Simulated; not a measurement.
Ru in its lowest state found on the top face of a (100) slab of ZrN (Fm-3m (No. 225)), 4 planes, outer planes ZrN (top) and ZrN (bottom); 1 a cell of 10.52 Å², its atoms last:

```xyz
9
Lattice="3.2430 0.0000 0.0000 0.0000 3.2430 0.0000 0.0000 0.0000 25.8794" Properties=species:S:1:pos:R:3 pbc="T T T"
Zr    1.6215    1.6215    8.5000
N     0.0000    0.0000    8.5000
Zr    0.0000    0.0000   10.7931
N     1.6215    1.6215   10.7931
Zr    1.6215    1.6215   13.0986
N     0.0000    0.0000   13.1363
Zr    0.0000    0.0000   15.5455
N     1.6215    1.6215   15.2144
Ru    1.6215    1.6215   17.2008
```

Method: DFT r2SCAN, scalar-relativistic, plane waves, PAW. Plane waves to 500 eV, a k mesh through Γ of 9×9×1 on the computed 9-atom cell and Gaussian smearing (0.10 eV); collinear spin from starting moments 0 0 0 0 0 0 0 0 4 μB. The cell repeats along c with a dipole correction in the vacuum.

The clean top face has a work function of 2.10 eV. Adsorption changes the slab's dipole along +c by Δp = -0.0845 e·Å a cell (-0.41 D an adsorbate).

Question: What change of work function does the Helmholtz equation give?

Answer: A sheet of dipoles makes a step in an electron's potential energy of −e·Δp/(ε0·A), and e/ε0 = 180.95 eV·Å for Δp in e·Å: −180.95 × (-0.0845)/10.52 = +1.45 eV. This is the change of φ(top) − φ(bottom). If the bottom face is unmoved, φ(top) becomes 3.55 eV.

Question: How does that compare with the calculation?

Answer: φ(top) changes by +1.28 eV and φ(bottom) by -0.17 eV, so their difference changes by +1.45 eV. The slab is thin enough for the adsorbate to shift the Fermi level against the bottom face too.

Question: What does the sign say about the electrons?

Answer: The change of dipole points into the surface (negative end outward), so the work function rises. Electrons gather on the vacuum side. Δp also holds the adsorbate's own dipole and the moves of the surface atoms, so it isn't a charge transfer alone.

Wall times, where recorded: r2SCAN cell relaxation (2 atoms), 20 s on 2 threads; r2SCAN single point, 9 min on 8 threads; r2SCAN relaxation (3 runs, 8 to 9 atoms), 1.8 to 13 min each on 2 threads. They ran on various AMD EPYC, Arm Neoverse and Intel Xeon processors (where recorded). Launch command of the longest: `dft run input.yaml --threads 2 --pin off --max-ram 5120MiB --backend cpu --events-out ev --progress --plain --runs-dir out`. Each time covers all that its run computed. Some hosts were shared, so the times are rough. The program was a development build.
